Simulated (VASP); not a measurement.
A run of VASP 6.6.1:

The input run.py:

```python
from ase.calculators.vasp import Vasp
from ase.dft.bandgap import bandgap
from ase.io import read

atoms = read('ZrS.xyz')
calc = Vasp(
    directory='calc',
    xc='pbe',
    pp='PBE',
    setups='recommended',
    prec='Accurate',
    encut=520,
    ediff=1e-06,
    ismear=0,
    sigma=0.02,
    lreal=False,
    lasph=True,
    nelm=80,
    algo='Normal',
    isif=2,
    lwave=False,
    lcharg=False,
    kpts=[9, 9, 9],
    gamma=True,
    nbands=16,
)
atoms.calc = calc

print('energy (eV):', atoms.get_potential_energy())
print('free energy (eV):', atoms.get_potential_energy(force_consistent=True))
print('forces (eV/A):')
print(atoms.get_forces())
print('stress (eV/A^3, Voigt):', atoms.get_stress())
print('Fermi level (eV):', calc.get_fermi_level())
gap, top, bottom = bandgap(calc)
print('band gap (eV):', gap, 'from (spin, k, band)', top, 'to', bottom)
```

ZrS.xyz

```xyz
2
Lattice="0.0000000000 2.6250000000 2.6250000000 2.6250000000 0.0000000000 2.6250000000 2.6250000000 2.6250000000 0.0000000000" Properties=species:S:1:pos:R:3 pbc="T T T"
Zr     0.0000000000      0.0000000000      0.0000000000
S      2.6250000000      2.6250000000      2.6250000000
```

Potentials or basis: VASP PAW PBE potentials, release 64 (Zr_sv, S).

The run is started by

```sh
$ python run.py
```

Hardware: 1 thread of Intel(R) Xeon(R) 6975P-C (Granite Rapids), on a shared host.

Task: Estimate the wall time of this run.

Result: Run time: 15 s on 1 thread of Intel(R) Xeon(R) 6975P-C (Granite Rapids) (shared host), peak memory 0.15 GiB. Counts: scf iterations 12, k points 35.
